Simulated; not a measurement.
TiAu:

```
CELL_PARAMETERS angstrom
4.61507 0.00000 0.00000
0.00000 2.95519 0.00000
0.00000 0.00000 4.94751
ATOMIC_POSITIONS crystal
Au 0.75000 0.50000 0.67589
Au 0.25000 0.50000 0.32411
Ti 0.75000 0.00000 0.17981
Ti 0.25000 0.00000 0.82019
```

The cell is a database's computed one.

Program: an electronic-structure code. Alike in all runs: task band structure; potentials or basis built-in PAW; cell as given; smearing fermi-dirac 0.05 eV.

Order these runs on this cell by their pressure, lowest first.
A. level r2SCAN; spin SOC, no magnetisation; k mesh 5 × 7 × 5; cutoff (eV) 500
B. level LDA; spin SOC, no magnetisation; k mesh 5 × 7 × 5; cutoff (eV) 420
C. level PBEsol; spin SOC, no magnetisation; k mesh 5 × 7 × 5; cutoff (eV) 420
D. level BLYP; spin off; k mesh 6 × 9 × 6; cutoff (eV) 420

B (-11.1 GPa), C (-6.7 GPa), A (-3.3 GPa), D (7.7 GPa).

Caveats: the PAW data sets come from PBE, with cores solved anew for the run's functional, which leaves a small shift of forces and pressure; the potentials were made for another functional, which shifts forces and pressure (some runs).

Not every run made on this cell is shown here.

Timing: 4 timed runs behind this (inputs of 4 atoms) took 3.7 to 87 s of wall time each, on 2 threads of AMD EPYC 9R45 (Zen 5) or Intel Xeon Platinum 8259CL (Skylake/Cascade Lake). The hosts were shared with other jobs. The program was a development build.
